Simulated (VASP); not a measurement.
# SrTe (Pm-3m) in VASP: settings compared, part 2 of 2

VASP 6.6.1. Earlier steps stand in the parts before.

## Step 4: Single point, PBE (Te replaced by O, lengths x 0.870, strained and moved within the space group)

File INCAR:

```
SYSTEM = SrO
PREC     = Accurate       ! precision mode
ENCUT    = 520            ! plane-wave cutoff, eV
EDIFF    = 1E-6           ! SCF threshold, eV
ISMEAR   = 0              ! smearing method
SIGMA    = 0.02           ! smearing width, eV
LREAL    = .False.        ! projectors in reciprocal space
LASPH    = .True.         ! aspherical terms in the spheres
NELM     = 100            ! most SCF steps
ALGO     = Normal         ! electronic algorithm
ISIF     = 2              ! what is computed and relaxed
LWAVE    = .False.        ! write WAVECAR
LCHARG   = .False.        ! write CHGCAR
GGA      = PE             ! functional
NBANDS   = 15             ! bands
```

File KPOINTS:

```
regular mesh
0
Gamma
  8 8 8
  0 0 0
```

File POSCAR:

```
SrO
1.0
    3.5811785955      0.0000000000      0.0000000000
    0.0000000000      3.5811785955      0.0000000000
    0.0000000000      0.0000000000      3.5811785955
Sr O
1 1
Direct
    0.0000000000      0.0000000000      0.0000000000
    0.5000000000      0.5000000000      0.5000000000
```

Potentials or basis: VASP PAW PBE potentials, release 64 (Sr_sv, O).

Command:

```console
$ cat potpaw_PBE.64/Sr_sv/POTCAR potpaw_PBE.64/O/POTCAR > POTCAR
$ mpirun -np 1 vasp_std > vasp.out
```

OUTCAR:

```text
SYSTEM = SrO
   PREC = Accurate
   ENCUT = 520
   EDIFF = 1E-6
   ISMEAR = 0
   LREAL = .False.
   LASPH = .True.
   NELM = 100
   ISIF = 2
   GGA = PE

 ion  position               nearest neighbor table
   1  0.000  0.000  0.000-   2 3.10   2 3.10   2 3.10   2 3.10   2 3.10   2 3.10   2 3.10   2 3.10

   2  0.500  0.500  0.500-   1 3.10   1 3.10   1 3.10   1 3.10   1 3.10   1 3.10   1 3.10   1 3.10

  LATTYP: Found a simple cubic cell.
 ALAT       =     3.5811785955

  Lattice vectors:

 A1 = (   3.5811785955,   0.0000000000,   0.0000000000)
 A2 = (   0.0000000000,   3.5811785955,   0.0000000000)
 A3 = (   0.0000000000,   0.0000000000,   3.5811785955)

Analysis of symmetry for initial positions (statically):
=====================================================================
 Subroutine PRICEL returns:
 Original cell was already a primitive cell.

 Routine SETGRP: Setting up the symmetry group for a
 simple cubic supercell.

 Subroutine GETGRP returns: Found 48 space group operations
 (whereof 48 operations were pure point group operations)
 out of a pool of 48 trial point group operations.

The static configuration has the point symmetry O_h .

Analysis of symmetry for dynamics (positions and initial velocities):
=====================================================================
 Subroutine PRICEL returns:
 Original cell was already a primitive cell.

 Routine SETGRP: Setting up the symmetry group for a
 simple cubic supercell.

 Subroutine GETGRP returns: Found 48 space group operations
 (whereof 48 operations were pure point group operations)
 out of a pool of 48 trial point group operations.

The dynamic configuration has the point symmetry O_h .

 Subroutine INISYM returns: Found 48 space group operations
 (whereof 48 operations are pure point group operations),
 and found     1 'primitive' translations

[... 124 lines left out ...]
   LRPA    =     F    only Hartree local field effects (RPA)
 non-spin polarized calculation
 Gauss-broadening in eV      SIGMA  =   0.02
  energy-cutoff  :      520.00
  volume of cell :       45.93
 maximum number of plane-waves:      1258
 NGX is ok and might be reduce to    28
   NGX = 13   NGY = 13   NGZ = 13

 number of electron      16.0000006 magnetization

 Free energy of the ion-electron system (eV)
  ---------------------------------------------------
  ext. energy  EPLUGINS =         0.00000000
  ---------------------------------------------------
  free energy    TOTEN  =       -10.26929256 eV

  energy without entropy =      -10.26929256  energy(sigma->0) =      -10.26929256

 E-fermi :   1.3626     XC(G=0):  -8.8371

 val. band max:        1.1658554902   @ k =   0.5000   0.5000   0.0000
 cond. band min:       2.5270645224   @ k =   0.0000   0.0000   0.0000
 fundamental gap:      1.3612090322
 Fermi energy:         1.3626475860

 k-point     1 :       0.0000    0.0000    0.0000
  band No.  band energies     occupation
      1     -33.9577      2.00000
      2     -15.6605      2.00000
      3     -15.6605      2.00000
      4     -15.6605      2.00000
      5     -13.8411      2.00000
      6       1.0038      2.00000
      7       1.0038      2.00000
      8       1.0038      2.00000
      9       2.5271      0.00000
     10       3.7496      0.00000
     11       3.7496      0.00000
     12       8.6752      0.00000
     13       8.6752      0.00000
     14       8.6752      0.00000
[... 401 lines left out ...]
      2     -16.1146      2.00000
      3     -16.0184      2.00000
      4     -15.6446      2.00000
      5     -13.6202      2.00000
      6      -0.1387      2.00000
      7       0.0819      2.00000
      8       0.8197      2.00000
      9       4.7279      0.00000
     10       5.0999      0.00000
     11       7.0242      0.00000
     12       7.0805      0.00000
     13       8.2468      0.00000
     14       9.9168      0.00000
     15      10.9196      0.00000

 [... further k-points ...]

------------------------ aborting loop because EDIFF is reached ----------------------------------------

  FORCE on cell =-STRESS in cart. coord.  units (eV):
  Direction    XX          YY          ZZ          XY          YZ          ZX
  --------------------------------------------------------------------------------------
  -------------------------------------------------------------------------------------
  Total       -4.1571196     -4.1571196     -4.1571196     -0.0000000     -0.0000000      0.0000000
  in kB     -145.0190858   -145.0190858   -145.0190858     -0.0000000     -0.0000000      0.0000000
  external PRESSURE =    -145.0190858 kB  Pullay stress =       0.0000000 kB

 VOLUME and BASIS-vectors are now :
 -----------------------------------------------------------------------------
  energy-cutoff  :      520.00
  volume of cell :       45.93
      direct lattice vectors                 reciprocal lattice vectors
     3.581178595  0.000000000  0.000000000     0.279237679  0.000000000  0.000000000
     0.000000000  3.581178595  0.000000000     0.000000000  0.279237679  0.000000000
     0.000000000  0.000000000  3.581178595     0.000000000  0.000000000  0.279237679

 POSITION                                       TOTAL-FORCE (eV/Angst)
 -----------------------------------------------------------------------------------
      0.00000      0.00000      0.00000         0.000000      0.000000      0.000000
      1.79059      1.79059      1.79059         0.000000      0.000000      0.000000
 -----------------------------------------------------------------------------------
    total drift:                                0.000000      0.000000      0.000000

  FREE ENERGIE OF THE ION-ELECTRON SYSTEM (eV)
  ---------------------------------------------------
  free  energy   TOTEN  =       -10.2692925551 eV

  energy  without entropy=      -10.2692925551  energy(sigma->0) =      -10.26929256
```

OSZICAR:

```text
N       E                     dE             d eps       ncg     rms          rms(c)
DAV:   1     0.671130101757E+02    0.67113E+02   -0.80549E+03  1050   0.100E+03
DAV:   2    -0.893872670363E+01   -0.76052E+02   -0.70548E+02  1487   0.205E+02
DAV:   3    -0.125145424137E+02   -0.35758E+01   -0.35605E+01  1353   0.409E+01
DAV:   4    -0.126243552437E+02   -0.10981E+00   -0.10980E+00  1513   0.631E+00
DAV:   5    -0.126253723418E+02   -0.10171E-02   -0.10171E-02  1384   0.543E-01    0.981E+00
DAV:   6    -0.106893927678E+02    0.19360E+01   -0.78108E+00  1099   0.175E+01    0.120E+01
DAV:   7    -0.103249456017E+02    0.36445E+00   -0.77940E-01  1212   0.602E+00    0.566E+00
DAV:   8    -0.102812590042E+02    0.43687E-01   -0.18676E-01  1253   0.434E+00    0.755E-01
DAV:   9    -0.102686354716E+02    0.12624E-01   -0.19985E-02  1232   0.126E+00    0.242E-01
DAV:  10    -0.102692265016E+02   -0.59103E-03   -0.16054E-03  1197   0.318E-01    0.116E-01
DAV:  11    -0.102692604056E+02   -0.33904E-04   -0.24078E-04  1205   0.149E-01    0.781E-02
DAV:  12    -0.102692923083E+02   -0.31903E-04   -0.46830E-05  1176   0.496E-02    0.186E-02
DAV:  13    -0.102692925551E+02   -0.24687E-06   -0.40930E-06  1331   0.149E-02
   1 F= -.10269293E+02 E0= -.10269293E+02  d E =-.592735E-46
```

stdout:

```text
POSCAR found type information on POSCAR SrO
 POSCAR found :  2 types and       2 ions
 scaLAPACK will be used
 LDA part: xc-table for (Slater+PW92), standard interpolation
 POSCAR, INCAR and KPOINTS ok, starting setup
 FFT: planning ... GRIDC
 FFT: planning ... GRID_SOFT
 FFT: planning ... GRID
 WAVECAR not read
 entering main loop
```

It took 15 s on 1 thread of Intel Xeon Platinum 8488C (Sapphire Rapids), shared host; peak memory 0.16 GiB.

Results:

- Free energy: -10.2693 eV
- Pressure: -14.5 GPa
- Band gap on the k mesh: 1.36 eV, indirect (least direct gap 1.52 eV)

A k mesh can miss the band edges.

## Step 5: Single point, PBE

File INCAR:

```
SYSTEM = SrTe
ALGO = Normal
EDIFF = 1E-6
ENCUT = 520
GGA = PE
ISIF = 2
ISMEAR = 0
LASPH = .TRUE.
LCHARG = .FALSE.
LREAL = .FALSE.
LWAVE = .FALSE.
NBANDS = 15
NELM = 60
PREC = Accurate
SIGMA = 0.1
```

File KPOINTS:

```
k-points
0
G
  4 4 4
  0 0 0
```

File POSCAR:

```
SrTe
1.0
    4.0879160000      0.0000000000      0.0000000000
    0.0000000000      4.0879160000      0.0000000000
    0.0000000000      0.0000000000      4.0879160000
Sr Te
1 1
Direct
    0.0000000000      0.0000000000      0.0000000000
    0.5000000000      0.5000000000      0.5000000000
```

Potentials or basis: VASP PAW PBE potentials, release 64 (Sr_sv, Te).

Command:

```console
$ cat potpaw_PBE.64/Sr_sv/POTCAR potpaw_PBE.64/Te/POTCAR > POTCAR
$ mpirun -np 1 vasp_std > vasp.out
```

OUTCAR:

```text
SYSTEM = SrTe
   EDIFF = 1E-6
   ENCUT = 520
   GGA = PE
   ISIF = 2
   ISMEAR = 0
   LASPH = .TRUE.
   LREAL = .FALSE.
   NELM = 60
   PREC = Accurate

 ion  position               nearest neighbor table
   1  0.000  0.000  0.000-   2 3.54   2 3.54   2 3.54   2 3.54   2 3.54   2 3.54   2 3.54   2 3.54

   2  0.500  0.500  0.500-   1 3.54   1 3.54   1 3.54   1 3.54   1 3.54   1 3.54   1 3.54   1 3.54

  LATTYP: Found a simple cubic cell.
 ALAT       =     4.0879160000

  Lattice vectors:

[... 351 lines left out ...]
------------------------ aborting loop because EDIFF is reached ----------------------------------------

  FORCE on cell =-STRESS in cart. coord.  units (eV):
  Direction    XX          YY          ZZ          XY          YZ          ZX
  --------------------------------------------------------------------------------------
  -------------------------------------------------------------------------------------
  Total        0.1317299      0.1317299      0.1317299     -0.0000000      0.0000000     -0.0000000
  in kB        3.0895050      3.0895050      3.0895050     -0.0000000      0.0000000     -0.0000000
  external PRESSURE =       3.0895050 kB  Pullay stress =       0.0000000 kB

 VOLUME and BASIS-vectors are now :
 -----------------------------------------------------------------------------
  energy-cutoff  :      520.00
  volume of cell :       68.31
      direct lattice vectors                 reciprocal lattice vectors
     4.087916000  0.000000000  0.000000000     0.244623422  0.000000000  0.000000000
     0.000000000  4.087916000  0.000000000     0.000000000  0.244623422  0.000000000
     0.000000000  0.000000000  4.087916000     0.000000000  0.000000000  0.244623422

 POSITION                                       TOTAL-FORCE (eV/Angst)
 -----------------------------------------------------------------------------------
      0.00000      0.00000      0.00000         0.000000      0.000000      0.000000
      2.04396      2.04396      2.04396         0.000000      0.000000      0.000000
 -----------------------------------------------------------------------------------
    total drift:                                0.000000     -0.000000     -0.000000

  FREE ENERGIE OF THE ION-ELECTRON SYSTEM (eV)
  ---------------------------------------------------
  free  energy   TOTEN  =        -7.7218831793 eV

  energy  without entropy=       -7.7218434504  energy(sigma->0) =       -7.72186331
```

OSZICAR:

```text
N       E                     dE             d eps       ncg     rms          rms(c)
DAV:   1     0.616142106237E+02    0.61614E+02   -0.68492E+03   300   0.928E+02
DAV:   2    -0.456787603764E+01   -0.66182E+02   -0.62535E+02   391   0.174E+02
DAV:   3    -0.773792560777E+01   -0.31700E+01   -0.31495E+01   436   0.333E+01
DAV:   4    -0.786167427792E+01   -0.12375E+00   -0.12373E+00   421   0.570E+00
DAV:   5    -0.786273519876E+01   -0.10609E-02   -0.10609E-02   400   0.549E-01    0.124E+01
DAV:   6    -0.773164796829E+01    0.13109E+00   -0.11847E-01   356   0.218E+00    0.760E+00
DAV:   7    -0.772289558845E+01    0.87524E-02   -0.16470E-01   405   0.273E+00    0.124E+00
DAV:   8    -0.772171911353E+01    0.11765E-02   -0.34611E-02   322   0.877E-01    0.536E-01
DAV:   9    -0.772162945776E+01    0.89656E-04   -0.10230E-03   370   0.248E-01    0.349E-01
DAV:  10    -0.772188503700E+01   -0.25558E-03   -0.23870E-04   336   0.962E-02    0.643E-02
DAV:  11    -0.772188335254E+01    0.16845E-05   -0.34334E-05   391   0.326E-02    0.486E-02
DAV:  12    -0.772188317927E+01    0.17327E-06   -0.27488E-06   356   0.813E-03
   1 F= -.77218832E+01 E0= -.77218633E+01  d E =-.397289E-04
```

Run time: 9.2 s. Hardware: 1 thread of Intel Xeon Platinum 8259CL at 2.50GHz (Skylake/Cascade Lake), shared host; peak memory 0.16 GiB.

What came out:

```
Free energy            : -7.7219 eV
Pressure               : 0.3 GPa
Band gap on the k mesh : 0.44 eV, direct
```

Caveat: spin-orbit coupling is left out, which moves the levels of the heavy elements.

## Step 6: Summary

| level | potentials or basis | cell | k mesh | smearing | gap on the mesh (eV) | pressure (GPa) |
| --- | --- | --- | --- | --- | --- | --- |
| LDA | VASP PAW LDA potentials, release 64 (Sr_sv, Te) | functional LDA, strained and moved within the space group | 10 × 10 × 10 | gaussian 0.05 eV | 0.38 | -3.9 |
| PBE | VASP PAW PBE potentials, release 64 (Sr_sv, Te) | strained and moved within a subgroup | 10 × 10 × 10 | gaussian 0.05 eV | 0.63 | -1.1 |
| PBE | VASP PAW PBE potentials, release 64 (Sr_sv, O) | Te replaced by O, lengths x 0.870, strained and moved within the space group | 8 × 8 × 8 | gaussian 0.02 eV | 1.36 | -14.5 |
| PBE | VASP PAW PBE potentials, release 64 (Sr_sv, Te) | as given | 4 × 4 × 4 | gaussian 0.1 eV | 0.44 | 0.3 |

Alike in all rows: task single point; no spin polarisation; cutoff (eV) 520.

Caveats: spin-orbit coupling is left out, which moves the levels of the heavy elements (some runs).

Absolute energies hang on the potentials; compare differences alone.
